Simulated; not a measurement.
LaTe:

```
La Te
1.0
     0.00000    3.21800    3.21800
     3.21800    0.00000    3.21800
     3.21800    3.21800    0.00000
La Te
1 1
Cartesian
  0.0000 0.0000 0.0000
  3.2180 3.2180 3.2180
```

| Item | Value |
| --- | --- |
| Program | unnamed code |
| Task | relaxation of cell and atoms |
| Functional | PBEsol |
| Dispersion | D3(BJ)-ATM |
| Potentials or basis | built-in PAW |
| Cutoff | 420 eV (not typed: the program's choice for these potentials) |
| k mesh | 7 × 7 × 7 |
| Occupations | fermi-dirac, width 0.05 eV |
| Spin | no spin polarisation |

At the start: volume 33.32 Å³/atom.

Task: How do energy, volume and symmetry change on relaxing?

Result: It ends after 5 steps and the volume is 31.47 Å³/atom (-5.6 %); space group Fm-3m (No. 225, to 0.05 Å).

Step by step:
```csv
step,energy change (eV),largest force (eV/Å),volume (Å³)
1,0.0000,0.0000,66.65
2,-0.0131,0.0000,60.09
3,-0.0419,0.0000,63.22
4,-0.0422,0.0000,62.94
5,-0.0418,0.0000,62.94
```

Final structure:
```cif
data_structure
_symmetry_space_group_name_H-M 'P 1'
_symmetry_Int_Tables_number 1
_cell_length_a 4.4649
_cell_length_b 4.4649
_cell_length_c 4.4649
_cell_angle_alpha 60.000
_cell_angle_beta 60.000
_cell_angle_gamma 60.000
_cell_volume 62.94
loop_
_atom_site_label
_atom_site_type_symbol
_atom_site_fract_x
_atom_site_fract_y
_atom_site_fract_z
_atom_site_occupancy
La1 La 0.00000 0.00000 0.00000 1
Te1 Te 0.50000 0.50000 0.50000 1
```

Caveat: the plane-wave basis is chosen anew once the cell has moved, so the energies of steps on either side of that aren't comparable; pairwise dispersion overbinds metals, which lowers pressure and volume; the PAW data sets come from PBE, with cores solved anew for the run's functional, which leaves a small shift of forces and pressure.

Timing: the run behind this (2 atoms in its input) took 6.3 s of wall time on 2 threads of AMD EPYC 7R43 (Zen 3), with a peak memory of 0.43 GiB. Launch command: `dft run input.yaml --threads 2 --pin off --max-ram 5632MiB --backend cpu --events-out ev --progress --plain --runs-dir out`. The host was shared with other jobs. The program was a development build.
